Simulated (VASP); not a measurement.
# What a plain VASP input misses: density of states

Plain means here: the program's defaults in the DOS step but for cutoff and precision. The error is the difference from a run with the tightest settings of the same material.

| Material | Functional | Tolerance | Density of states by 0.5 eV bins: error | Centre of the states within 12 eV below the valence top: error (eV) | States at the Fermi level: error | Worst error over its tolerance |
|---|---|---|---|---|---|---|
| Ag (Fm-3m) | RPBE | density of states by 0.5 eV bins within 20 %; centre of the states within 12 eV below the valence top within 0.1 eV; states at the Fermi level within 20 % | 57 % | 0.25 | 229 % | 11 |
| ScAl₃ (Pm-3m) | PBE | density of states by 0.5 eV bins within 8 %; centre of the states within 12 eV below the valence top within 0.03 eV; states at the Fermi level within 8 % | 78 % | 0.058 | 118 % | 15 |
| Pt (Im-3m) | PBEsol | density of states by 0.5 eV bins within 8 %; centre of the states within 12 eV below the valence top within 0.03 eV; states at the Fermi level within 8 % | 76 % | 0.266 | 58 % | 9.5 |
| Mo₃Si (Pm-3n) | LDA | density of states by 0.5 eV bins within 8 %; centre of the states within 12 eV below the valence top within 0.03 eV; states at the Fermi level within 8 % | 58 % | 0.060 | 36 % | 7.3 |
| Zn (P6_3/mmc) | LDA | density of states by 0.5 eV bins within 8 %; centre of the states within 12 eV below the valence top within 0.03 eV; states at the Fermi level within 8 % | 76 % | 0.389 | 102 % | 13 |
| Pt (Fm-3m) | PBE | density of states by 0.5 eV bins within 8 %; centre of the states within 12 eV below the valence top within 0.03 eV; states at the Fermi level within 8 % | 36 % | 0.027 | 36 % | 4.6 |

6 of the 6 plain inputs miss the tolerance; the largest miss is ScAl₃ (Pm-3m), at 15 times it.

## A tuned input: ScAl₃ (Pm-3m), density of states

PBE; PAW potentials Sc_sv, Al (PBE set).

INCAR.step1:
```
GGA = PE
ISMEAR = 1
SIGMA = 0.1
LWAVE = False
LCHARG = True
NBANDS = 30
PREC = Normal
LASPH = True
LREAL = False
ALGO = Normal
EDIFF = 0.001
NELM = 120
GGA_COMPAT = False
ENCUT = 190
LMAXMIX = 4
```

INCAR.step2, as INCAR.step1 but for:
```
- ISMEAR = 1
- SIGMA = 0.1
- LCHARG = True
+ ISMEAR = -5
+ LCHARG = False
+ NEDOS = 501
+ LORBIT = 11
+ EMIN = -9.8274
+ EMAX = 15.1726
+ ICHARG = 11
```

KPOINTS.step1:
```
k-points
0
Gamma
  7 7 7
```

KPOINTS.step2:
```
Automatic mesh
0
Gamma
  16 16 16
  0 0 0
```

POSCAR:
```
ScAl3
1.0
    4.0878065700      0.0000000000      0.0000000000
    0.0000000000      4.0878065700      0.0000000000
    0.0000000000      0.0000000000      4.0878065700
Sc Al
1 3
Direct
    0.0000000000      0.0000000000      0.0000000000
    0.5000000000      0.5000000000      0.0000000000
    0.0000000000      0.5000000000      0.5000000000
    0.5000000000      0.0000000000      0.5000000000
```

Commands (each step's output is kept before the next begins):
```
cat potpaw_PBE.64/Sc_sv/POTCAR potpaw_PBE.64/Al/POTCAR > POTCAR
cp INCAR.step1 INCAR
cp KPOINTS.step1 KPOINTS
mpirun -np 1 vasp_std > vasp.out
cp INCAR.step2 INCAR
cp KPOINTS.step2 KPOINTS
mpirun -np 1 vasp_std > vasp.out
```

Wall time of the runs: PBE relaxation (2 runs), 7 to 10 min each on one MPI rank; RPBE relaxation, 11 min on one MPI rank; PBEsol relaxation, 17 min on one MPI rank; LDA relaxation (2 runs, 2 to 8 atoms), 14 to 23 min each on 1 to 4 MPI ranks. They ran on various AMD EPYC and Intel Xeon processors. Each time covers all that its run computed. The hosts were shared, so the times are rough.
